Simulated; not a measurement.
Runs of the program on CrCuSe2. Symmetry: R3m, No. 160, trigonal system. The conventional cell has a = 3.676 Å, b = 3.676 Å, c = 19.370 Å, α = 90.00°, β = 90.00°, γ = 120.00°. Se (site symmetry 3m) is surrounded by 3 Cu at 2.54 Å and 3 Cr at 2.54 Å. Around Se (site symmetry 3m) lie 1 Cu at 2.27 Å and 3 Cr at 2.54 Å. Cu (site symmetry 3m) is surrounded by 4 Se at 2.27 to 2.54 Å. Cr (site symmetry 3m) has 6 Se at 2.54 Å and 1 Cu at 2.79 Å as nearest neighbours.

```tsv
task	level	cutoff (eV)	points for each segment of the path	gap on the mesh (eV)	pressure (GPa)	moment (μB)	V0 of scaled cells (Å³/atom)	B0 (GPa)	largest force (eV/Å)
band structure	PBEsol	420	14	0.10	-2.7	3.00	-	-	0.81
equation of state	PBEsol	420	-	-	-	-	(b)	91	-
band structure	r2SCAN	500	14	0.26	0.9	3.00	-	-	(a)
equation of state	r2SCAN	500	-	-	-	-	19.09	86	-
band structure	LDA	420	14	-	-5.9	2.99	-	-	0.82
```

Alike in all rows: potentials or basis built-in PAW; spin collinear, ferromagnetic start; cell as given; k mesh 9 × 9 × 9; smearing fermi-dirac 0.05 eV.

Task: Estimate the missing entries.

Result: (a) 0.94; (b) 18.30.

Caveats: the PAW data sets come from PBE, with cores solved anew for the run's functional, which leaves a small shift of forces and pressure; the k mesh misses the band edges, so the gap on the mesh is wider than the one along the path (some runs); only a ferromagnetic start was run, and an antiferromagnetic order may lie lower in energy (some runs); the cell was scaled at fixed shape and fractional positions, which overstates the stiffness of a crystal with free parameters, most of all of layers and chains (some runs); the magnetic or orbital state may not be the lowest (some runs).

A k mesh can miss the band edges, and the runs leave out spin-orbit coupling on Se.

Not every run made on this cell is shown here.

Wall time of the runs with 4 atoms in the input: PBEsol band structure, 46 s; LDA band structure, 93 s; r2SCAN band structure, 3.2 min; PBEsol equation of state, 6.2 min; r2SCAN equation of state, 16 min. They ran on 2 threads of various AMD EPYC, Arm Neoverse and Intel Xeon processors. Each time covers all that its run computed. The hosts were shared with other jobs. The program was a development build.
